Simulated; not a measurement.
**CsPbF3: checking dH/dP = V**

Theory: DFT PBE, scalar-relativistic, plane waves, PAW. Settings: 420 eV cutoff, 6×6×6 k-mesh, Gaussian smearing of 0.02 eV, no spin polarisation.

Starting point, cell and atoms relaxed:

```xyz
5
Lattice="4.9054 0.0000 0.0000 0.0000 4.9054 0.0000 0.0000 0.0000 4.9054" Properties=species:S:1:pos:R:3 pbc="T T T"
Cs    2.4527    2.4527    2.4527
Pb    0.0000    0.0000    0.0000
F     2.4527    0.0000    0.0000
F     0.0000    2.4527    0.0000
F     0.0000    0.0000    2.4527
```

Cell and atoms were relaxed at each target pressure within the start's symmetry (Pm-3m), at zero temperature; other phases can be more stable under pressure. H = E + PV with P the target; E is the free energy at the smearing used, whose derivative the pressure is, per atom and counted from zero pressure.

Spin-orbit coupling is left out, which matters for the bands and energies of heavy elements.

| P (GPa) | V (Å³/atom) | E − E0 (meV) | H − H0 (meV) |
| --- | --- | --- | --- |
| 0 | 23.608 | 0.0 | 0.0 |
| 3 | 22.119 | 13.1 | 427.3 |
| 8 | 20.418 | 69.7 | 1089.3 |
| 15 | 18.848 | 180.6 | 1945.2 |
| 30 | 16.793 | 460.9 | 3605.3 |
| 60 | 14.529 | 1074.4 | 6515.4 |

Thermodynamics gives dH/dP = V along a relaxed path. Integrate V over P by the trapezoid rule and compare with the computed enthalpies.

With 1 eV/Å³ = 160.22 GPa, each step adds the mean volume times ΔP / 160.22:
```tsv
P (GPa)	∫V dP (meV)	H − H0 (meV)	difference (meV)
3	428.1	427.3	0.8
8	1091.8	1089.3	2.6
15	1949.6	1945.2	4.4
30	3618.1	3605.3	12.8
60	6550.5	6515.4	35.1
```

V(P) curves upward, so the trapezoid rule runs high; integrating a smooth curve through the same points puts that excess at about 36.0 meV at 60 GPa, against the 35.1 meV found.

At 60 GPa, how much of the enthalpy change is stored energy and how much is the PV term?

E rises by 1074 meV/atom and PV is 60 × 14.529 / 160.22 = 5441 meV/atom, so PV makes 84 % of ΔH. So between rival structures at high pressure a small difference in volume can outweigh the difference in energy: 1 % of this volume is worth 54.4 meV/atom at this pressure.

What bulk modulus do the lowest pressures give?

From the pressures that the runs reached, -2.94 GPa (25.960 Å³) and 2.99 GPa (22.119 Å³), B = −ΔP/Δln V = 5.93 / 0.1601 = 37 GPa, a mean over that range.

The gap is 3.266 eV at -2.94 GPa and 2.691 eV at 2.99 GPa. What pressure coefficient and volume deformation potential follow?

dE_g/dP = -97.0 meV/GPa, and a_V = dE_g/d ln V = −B dE_g/dP = 3.59 eV. A gap that closes or barely moves under pressure is usual where the conduction edge lies away from the zone centre, has d character, or where the bands broaden faster than they shift. If the edges move to other points of the zone within the range, this is a mean of two slopes. Gaps are Kohn–Sham gaps over the whole zone.

Symmetry holds off the tilts and polar distortions that many cubic perovskites undergo.

Time and hardware: 12 of the runs behind this (inputs of 5 atoms) took 6.6 to 29 s of wall time each (median 9.5 s), on one thread of Arm Neoverse V1. Of these: PBE cell relaxation, 10 s. Launch command: `dft run input.yaml --threads 1 --pin off --max-ram 2560MiB --backend cpu --events-out ev --progress --plain --runs-dir out`. The hosts were shared with other jobs. The program was a development build.
